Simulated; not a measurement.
**Calculated ⁵¹V NMR of the central transition for LuVO4**

Cell: a COD entry (listed for 1273 K), ions relaxed with PBE at fixed cell.

```cif
data_LuVO4
_symmetry_space_group_name_H-M 'I4_1/amd:1'
_symmetry_Int_Tables_number 141
_cell_length_a 7.0478
_cell_length_b 7.0478
_cell_length_c 6.3022
_cell_angle_alpha 90.000
_cell_angle_beta 90.000
_cell_angle_gamma 90.000
loop_
_atom_site_label
_atom_site_type_symbol
_atom_site_symmetry_multiplicity
_atom_site_Wyckoff_symbol
_atom_site_fract_x
_atom_site_fract_y
_atom_site_fract_z
Lu Lu 4 a 0.0000 0.5000 0.2500
V V 4 b 0.0000 0.0000 0.5000
O O 16 h 0.0000 0.1872 0.3254
```

One atom of each set is listed; the run and its k-mesh use a cell of 12 atoms with edges of 5.90, 5.90, 5.90 Å.

All values are calculated (DFT, PBE, plane waves and PAW, scalar-relativistic, 420 eV cutoff, Γ-centred 5×5×5 k-points, Fermi–Dirac smearing 0.02 eV), not measured.

⁵¹V has I = 7/2 and Q = -52.00 mb (Pyykkö 2018); at 23.5 T its Larmor frequency is ν₀ = 263.5 MHz. Only the quadrupole interaction is simulated: positions count from each site's isotropic chemical shift, and J coupling is left out, as are shift anisotropy and dipolar coupling, which fast spinning averages.

Question: Simulate the second-order pattern (fast magic-angle spinning, Gaussian broadening 0.01 kHz) of site V (4 O at 1.72 Å).

Answer: The calculation gives C_Q = 4.35 MHz and η = 0.00, so ν_Q = 0.311 MHz and the centre of gravity lies at -0.696 ppm (-0.183 kHz).

```
offset (kHz)  height
     -0.4767       0
     -0.4626       1
     -0.4486       4
     -0.4346       4
     -0.4205       4
     -0.4065       4
     -0.3924       5
     -0.3784       4
     -0.3644       5
     -0.3503       5
     -0.3363       5
     -0.3223       5
     -0.3082       5
     -0.2942      23
     -0.2802      76
     -0.2661      46
     -0.2521      38
     -0.2380      33
     -0.2240      31
     -0.2100      30
     -0.1959      30
     -0.1819      30
     -0.1679      30
     -0.1538      31
     -0.1398      32
     -0.1258      35
     -0.1117      39
     -0.0977      46
     -0.0836      61
     -0.0696     100
     -0.0556      12
     -0.0415       0
```

An axis of threefold or higher order runs through V, so V_zz lies along it and η is zero.

The relaxation (4 steps) took 24 s of wall time (24 s of CPU time) and 0.66 GiB at its peak, on 1 thread of AMD EPYC 9R45 96-Core Processor (Zen 5) (x86_64; 44 cores open to the job, memory cap 2.5 GiB, no GPU), a shared host with a load of 0.7 a core.
